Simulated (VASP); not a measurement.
# Ca: interface pinning, by target temperature

Ca, Fm-3m (no. 225), 360 atoms in the cell. PBE, interface pinning; PAW potentials Ca_pv (PBE set).

| Target temperature (K) | Chemical potential of the solid less the liquid's (meV/atom) | Standard error of that difference (meV/atom) | Potential energy of the liquid less the solid's (meV/atom) | Q6 of the solid | Q6 of the liquid | Time (s) |
|---|---|---|---|---|---|---|
| 1059 | 1.18 | 1.01 | 77.8 | 0.417 | 0.063 | 506 |
| 1115 | 7.57 | 1.82 | 80.6 | 0.405 | 0.050 | 518 |
| 1182 | 12.03 | 1.32 | 82.5 | 0.389 | 0.050 | 485 |

Limits: the forces come from a machine-learned force field (ML_FF) trained on 16 atoms, 2x2x2 mesh in a run that isn't shown, not from a calculation at each step.

## Input of the first row

INCAR.step1:
```
SYSTEM = Ca
ML_LMLFF = .TRUE.
ML_MODE = run
IBRION = 0
ISYM = 0
ML_OUTBLOCK = 10
TEBEG = 1059
TEEND = 1059
MDALGO = 3
ISIF = 3
LANGEVIN_GAMMA = 5
LANGEVIN_GAMMA_L = 5
PMASS = 300
POTIM = 2.0
RANDOM_SEED = 330440 0 0
OFIELD_Q6_NEAR = 4.442
OFIELD_Q6_FAR = 5.344
OFIELD_KAPPA = 1
OFIELD_A = 0
NSW = 8000
```

INCAR.step2, as INCAR.step1 but for:
```
- TEBEG = 1059
- TEEND = 1059
- NSW = 8000
+ TEBEG = 2007
+ TEEND = 2007
+ LATTICE_CONSTRAINTS = .FALSE. .FALSE. .TRUE.
+ NSW = 6000
```

INCAR.step3, as INCAR.step2 but for:
```
- TEBEG = 2007
- TEEND = 2007
- NSW = 6000
+ TEBEG = 1059
+ TEEND = 1059
+ NSW = 8000
```

INCAR.step4, as INCAR.step3 but for:
```
- TEBEG = 1059
- TEEND = 1059
- ISIF = 3
- LATTICE_CONSTRAINTS = .FALSE. .FALSE. .TRUE.
- NSW = 8000
+ TEBEG = 2007
+ TEEND = 2007
+ ISIF = 2
+ NSW = 6000
```

INCAR.step5:
```
SYSTEM = Ca
ML_LMLFF = .TRUE.
ML_MODE = run
IBRION = 0
ISYM = 0
ML_OUTBLOCK = 10
TEBEG = 1059
TEEND = 1059
MDALGO = 3
ISIF = 3
LANGEVIN_GAMMA = 5
LANGEVIN_GAMMA_L = 5
PMASS = 300
POTIM = 2.0
RANDOM_SEED = 330440 0 0
OFIELD_Q6_NEAR = 4.442
OFIELD_Q6_FAR = 5.344
OFIELD_KAPPA = 642.2
OFIELD_A = 0.2401
LATTICE_CONSTRAINTS = .FALSE. .FALSE. .TRUE.
NSW = 40000
```

KPOINTS:
```
k-points
0
Gamma
  1 1 1
```

ICONST:
```
LA 1 2 0
LA 1 3 0
LA 2 3 0
LR 1 0
LR 2 0
LR 3 0
S 1 0 0 0 0 0 0
S 0 1 0 0 0 0 0
S 0 0 1 0 0 0 0
S 0 0 0 1 -1 0 0
S 0 0 0 3.3333333 0 -1 0
```

POSCAR.step1:
```
Ca
1.0
   16.7652000000      0.0000000000      0.0000000000
    0.0000000000     16.7652000000      0.0000000000
    0.0000000000      0.0000000000     55.8840000000
Ca
360
Direct
    0.0000000000      0.0000000000      0.0000000000
    0.0000000000      0.0000000000      0.1000000000
    0.0000000000      0.0000000000      0.2000000000
    0.0000000000      0.0000000000      0.3000000000
    0.0000000000      0.0000000000      0.4000000000
    0.0000000000      0.0000000000      0.5000000000
    0.0000000000      0.0000000000      0.6000000000
    0.0000000000      0.0000000000      0.7000000000
    0.0000000000      0.0000000000      0.8000000000
    0.0000000000      0.0000000000      0.9000000000
    0.0000000000      0.3333333333      0.0000000000
    0.0000000000      0.3333333333      0.1000000000
    0.0000000000      0.3333333333      0.2000000000
    0.0000000000      0.3333333333      0.3000000000
    0.0000000000      0.3333333333      0.4000000000
    0.0000000000      0.3333333333      0.5000000000
    0.0000000000      0.3333333333      0.6000000000
    0.0000000000      0.3333333333      0.7000000000
    0.0000000000      0.3333333333      0.8000000000
    0.0000000000      0.3333333333      0.9000000000
    0.0000000000      0.6666666667      0.0000000000
    0.0000000000      0.6666666667      0.1000000000
    0.0000000000      0.6666666667      0.2000000000
    0.0000000000      0.6666666667      0.3000000000
    0.0000000000      0.6666666667      0.4000000000
    0.0000000000      0.6666666667      0.5000000000
    0.0000000000      0.6666666667      0.6000000000
    0.0000000000      0.6666666667      0.7000000000
    0.0000000000      0.6666666667      0.8000000000
    0.0000000000      0.6666666667      0.9000000000
    0.3333333333      0.0000000000      0.0000000000
    0.3333333333      0.0000000000      0.1000000000
    0.3333333333      0.0000000000      0.2000000000
    0.3333333333      0.0000000000      0.3000000000
    0.3333333333      0.0000000000      0.4000000000
    0.3333333333      0.0000000000      0.5000000000
    0.3333333333      0.0000000000      0.6000000000
    0.3333333333      0.0000000000      0.7000000000
    0.3333333333      0.0000000000      0.8000000000
    0.3333333333      0.0000000000      0.9000000000
    0.3333333333      0.3333333333      0.0000000000
    0.3333333333      0.3333333333      0.1000000000
    0.3333333333      0.3333333333      0.2000000000
    0.3333333333      0.3333333333      0.3000000000
    0.3333333333      0.3333333333      0.4000000000
    0.3333333333      0.3333333333      0.5000000000
    0.3333333333      0.3333333333      0.6000000000
    0.3333333333      0.3333333333      0.7000000000
    0.3333333333      0.3333333333      0.8000000000
    0.3333333333      0.3333333333      0.9000000000
    0.3333333333      0.6666666667      0.0000000000
    0.3333333333      0.6666666667      0.1000000000
    0.3333333333      0.6666666667      0.2000000000
    0.3333333333      0.6666666667      0.3000000000
    0.3333333333      0.6666666667      0.4000000000
    0.3333333333      0.6666666667      0.5000000000
    0.3333333333      0.6666666667      0.6000000000
    0.3333333333      0.6666666667      0.7000000000
    0.3333333333      0.6666666667      0.8000000000
    0.3333333333      0.6666666667      0.9000000000
    0.6666666667      0.0000000000      0.0000000000
    0.6666666667      0.0000000000      0.1000000000
    0.6666666667      0.0000000000      0.2000000000
    0.6666666667      0.0000000000      0.3000000000
    0.6666666667      0.0000000000      0.4000000000
    0.6666666667      0.0000000000      0.5000000000
    0.6666666667      0.0000000000      0.6000000000
    0.6666666667      0.0000000000      0.7000000000
    0.6666666667      0.0000000000      0.8000000000
[... 239 lines left out ...]
    0.5000000000      0.1666666667      0.8000000000
    0.5000000000      0.1666666667      0.9000000000
    0.5000000000      0.5000000000      0.0000000000
    0.5000000000      0.5000000000      0.1000000000
    0.5000000000      0.5000000000      0.2000000000
    0.5000000000      0.5000000000      0.3000000000
    0.5000000000      0.5000000000      0.4000000000
    0.5000000000      0.5000000000      0.5000000000
    0.5000000000      0.5000000000      0.6000000000
    0.5000000000      0.5000000000      0.7000000000
    0.5000000000      0.5000000000      0.8000000000
    0.5000000000      0.5000000000      0.9000000000
    0.5000000000      0.8333333333      0.0000000000
    0.5000000000      0.8333333333      0.1000000000
    0.5000000000      0.8333333333      0.2000000000
    0.5000000000      0.8333333333      0.3000000000
    0.5000000000      0.8333333333      0.4000000000
    0.5000000000      0.8333333333      0.5000000000
    0.5000000000      0.8333333333      0.6000000000
    0.5000000000      0.8333333333      0.7000000000
    0.5000000000      0.8333333333      0.8000000000
    0.5000000000      0.8333333333      0.9000000000
    0.8333333333      0.1666666667      0.0000000000
    0.8333333333      0.1666666667      0.1000000000
    0.8333333333      0.1666666667      0.2000000000
    0.8333333333      0.1666666667      0.3000000000
    0.8333333333      0.1666666667      0.4000000000
    0.8333333333      0.1666666667      0.5000000000
    0.8333333333      0.1666666667      0.6000000000
    0.8333333333      0.1666666667      0.7000000000
    0.8333333333      0.1666666667      0.8000000000
    0.8333333333      0.1666666667      0.9000000000
    0.8333333333      0.5000000000      0.0000000000
    0.8333333333      0.5000000000      0.1000000000
    0.8333333333      0.5000000000      0.2000000000
    0.8333333333      0.5000000000      0.3000000000
    0.8333333333      0.5000000000      0.4000000000
    0.8333333333      0.5000000000      0.5000000000
    0.8333333333      0.5000000000      0.6000000000
    0.8333333333      0.5000000000      0.7000000000
    0.8333333333      0.5000000000      0.8000000000
    0.8333333333      0.5000000000      0.9000000000
    0.8333333333      0.8333333333      0.0000000000
    0.8333333333      0.8333333333      0.1000000000
    0.8333333333      0.8333333333      0.2000000000
    0.8333333333      0.8333333333      0.3000000000
    0.8333333333      0.8333333333      0.4000000000
    0.8333333333      0.8333333333      0.5000000000
    0.8333333333      0.8333333333      0.6000000000
    0.8333333333      0.8333333333      0.7000000000
    0.8333333333      0.8333333333      0.8000000000
    0.8333333333      0.8333333333      0.9000000000
```

POSCAR.step2:
```
Ca
1.0
   17.0037090000      0.0000000000     -0.0000000000
    0.0000000000     17.0037090000      0.0000000000
    0.0000000000      0.0000000000     56.6790290000
  Ca
   360
Direct
   -0.0154583118      0.0078731156     -0.0116752435
    0.0149937416      0.0077435685      0.0816353125
    0.0060327184      0.0158873181      0.1858565379
    0.0104883963     -0.0261433277      0.2856442583
    0.0164867885     -0.0168410735      0.3894449687
    0.0193086805     -0.0008867053      0.4950971772
    0.0329361341      0.0189813533      0.5935034904
   -0.0181173269     -0.0044065500      0.6877326601
    0.0437965826      0.0100902869      0.7918201650
    0.0142684584      0.0078934270      0.8857685587
   -0.0434011784      0.3454249809     -0.0178708886
   -0.0105564160      0.3709891094      0.0779158786
   -0.0156705551      0.3494041636      0.1846512407
   -0.0079311289      0.3122935740      0.2862854198
    0.0476307075      0.3185733332      0.3891107147
    0.0469869552      0.3287306122      0.4950006836
    0.0256000573      0.3057987333      0.5848456731
    0.0059033852      0.3177041675      0.6858275222
    0.0615230768      0.3357853423      0.7892256163
    0.0131214630      0.3209867827      0.8878215377
   -0.0110299419      0.6868257970     -0.0259816139
   -0.0375002468      0.6702211978      0.0860740507
    0.0172048896      0.7046466744      0.1789928185
    0.0142016523      0.7018787367      0.2861728656
    0.0663050108      0.6724186733      0.3949834188
    0.0246384594      0.7042607491      0.4877958587
    0.0393300447      0.6821224809      0.5776482859
   -0.0078935529      0.6645838517      0.6844905595
    0.0549242206      0.6516528318      0.7822995367
    0.0170829301      0.6770115285      0.8856015310
    0.3735044880     -0.0207475939     -0.0143545359
    0.3512586468      0.0392547771      0.0883265536
    0.3565001979      0.0341750055      0.1946749563
    0.3725533615     -0.0091275766      0.2833914327
    0.3630289264      0.0102275855      0.3863721191
    0.3765300794      0.0352597869      0.4843686252
    0.3476110430     -0.0029457855      0.5932154783
    0.3420710753     -0.0147391329      0.6814270784
    0.3499560785     -0.0058290983      0.7887654727
    0.3253133125     -0.0097461680      0.8887329952
    0.3356229324      0.3574104883     -0.0069385936
    0.3215236078      0.3456621320      0.0780421684
    0.3437015066      0.3060194595      0.1869511820
    0.3613766452      0.3318780970      0.2987475646
    0.3288395808      0.3095989573      0.3743330785
    0.3721788159      0.3113598540      0.4876187801
    0.3302893342      0.3546321979      0.5921771157
    0.3585999756      0.3514864854      0.6863200461
    0.3376532560      0.3497928849      0.7921967244
    0.3356677939      0.3206958148      0.8902371823
    0.3255949188      0.6928142790     -0.0124009622
    0.3302639908      0.6889703699      0.0818555847
    0.3534609766      0.6792155572      0.1930630812
    0.3689816242      0.6606671431      0.2869439651
    0.3409813256      0.6280405411      0.3994264561
    0.4039462830      0.6567775535      0.4842864372
    0.3627254467      0.6537090891      0.5986624623
    0.3579526751      0.6756509619      0.6853684255
    0.3100688083      0.6673938094      0.7793791538
    0.3528378652      0.6865875597      0.8765008444
    0.6577995894     -0.0150855069     -0.0147379509
    0.6327946245      0.0317704683      0.0943361109
    0.6461966479      0.0140590204      0.1747155375
    0.6809147310      0.0031659718      0.2779784249
    0.6950268827     -0.0184731769      0.3832587247
    0.7017717809     -0.0161962132      0.4879240265
    0.6930396607      0.0098670607      0.5842981723
    0.6802724723     -0.0100680095      0.7003975710
    0.6702323286      0.0213449668      0.7956446573
[... 239 lines left out ...]
    0.5213120429      0.1999504291      0.7868772870
    0.4929938811      0.2017010675      0.8834546893
    0.5175029872      0.5470865841     -0.0103506749
    0.4726763756      0.4998138612      0.0880118737
    0.4720288016      0.4898665621      0.1898473546
    0.5093849491      0.4894072466      0.2892706087
    0.5198350024      0.4665379633      0.3830642371
    0.5269098711      0.4832840324      0.4833607127
    0.4985068539      0.4844842959      0.5936284212
    0.5120256777      0.5132815514      0.6903882285
    0.5014963573      0.5122610709      0.7857023614
    0.4941809921      0.4707434883      0.8881235150
    0.4994692345      0.8191091669     -0.0254743308
    0.4811723127      0.8494839724      0.0966727628
    0.4670752511      0.8666486904      0.1759490353
    0.5133427140      0.8137012966      0.2842689912
    0.5381011592      0.8273939175      0.3951403088
    0.5360569351      0.8227892215      0.4850453879
    0.5481894097      0.8550893146      0.5914901440
    0.5066385433      0.8407554798      0.6895212003
    0.5287350164      0.8352925942      0.7879740512
    0.5022235949      0.8459497124      0.8787485573
    0.8118698620      0.1564489714     -0.0025819315
    0.8484522260      0.1962162755      0.0888171184
    0.8449859372      0.1737230775      0.1783954416
    0.8630129081      0.1380625978      0.2968030046
    0.8395249352      0.1298402027      0.3724834369
    0.8804746989      0.1791247096      0.4925664548
    0.8359812155      0.1464936682      0.5880987671
    0.8316710018      0.1685016538      0.6831742453
    0.8801139745      0.1871802346      0.7872482120
    0.8181914232      0.1820948563      0.8801325227
    0.8288415098      0.5390962608     -0.0254005164
    0.8155957348      0.5406162329      0.0792615801
    0.8178960488      0.4981070012      0.1899968790
    0.8349749146      0.5138029605      0.2752490611
    0.8924377930      0.4994896879      0.3959440746
    0.8447034761      0.4640803853      0.4844020044
    0.9039858990      0.5315497284      0.5959542295
    0.8388720357      0.4860156539      0.6922890355
    0.8745610512      0.5016195803      0.7909803787
    0.8321636272      0.5367429876      0.8809617811
    0.8327145484      0.8565677950     -0.0264375561
    0.7790834386      0.8211485389      0.0879122215
    0.8204955675      0.8532930710      0.1761332803
    0.8156713746      0.7994526182      0.2774371531
    0.8666011832      0.8196422227      0.3971973083
    0.8461016537      0.8195335465      0.4904986813
    0.8674096609      0.8567192680      0.5848766288
    0.8192003524      0.8336585320      0.6913825619
    0.8380243555      0.8363115767      0.7971203238
    0.8426351431      0.8413488932      0.8829817525
```

2 further input files aren't shown.

Commands (each step's output is kept before the next begins):
```
cat potpaw_PBE.64/Ca_pv/POTCAR > POTCAR
cp ../ML_FF ML_FF
cp INCAR.step1 INCAR
cp POSCAR.step1 POSCAR
mpirun -np 8 vasp_std > vasp.out
cp CONTCAR POSCAR
cp ../ML_FF ML_FF
# POSCAR: last frame of step 1 in its mean cell
cp INCAR.step2 INCAR
cp POSCAR.step2 POSCAR
mpirun -np 8 vasp_std > vasp.out
cp CONTCAR POSCAR
cp ../ML_FF ML_FF
cp INCAR.step3 INCAR
mpirun -np 8 vasp_std > vasp.out
cp CONTCAR POSCAR
cp ../ML_FF ML_FF
# POSCAR: last frame of step 1 in its mean cell, atoms of the lower half held
cp INCAR.step4 INCAR
cp POSCAR.step4 POSCAR
mpirun -np 8 vasp_std > vasp.out
cp CONTCAR POSCAR
cp ../ML_FF ML_FF
# POSCAR: last frame of the step before, all atoms free; OFIELD_A midway between the solid's and the liquid's Q6
cp INCAR.step5 INCAR
cp POSCAR.step5 POSCAR
mpirun -np 8 vasp_std > vasp.out
```

Changes of the last row against the first:
```
(step 1)
- TEBEG = 1059
- TEEND = 1059
+ TEBEG = 1182
+ TEEND = 1182
(step 3)
- TEBEG = 1059
- TEEND = 1059
+ TEBEG = 1182
+ TEEND = 1182
(step 5)
- TEBEG = 1059
- TEEND = 1059
- OFIELD_A = 0.2401
+ TEBEG = 1182
+ TEEND = 1182
+ OFIELD_A = 0.2193
```

VASP 6.6.1 took 506 s on 8 cores (Intel Xeon Platinum 8559C (Emerald Rapids)), a shared host.
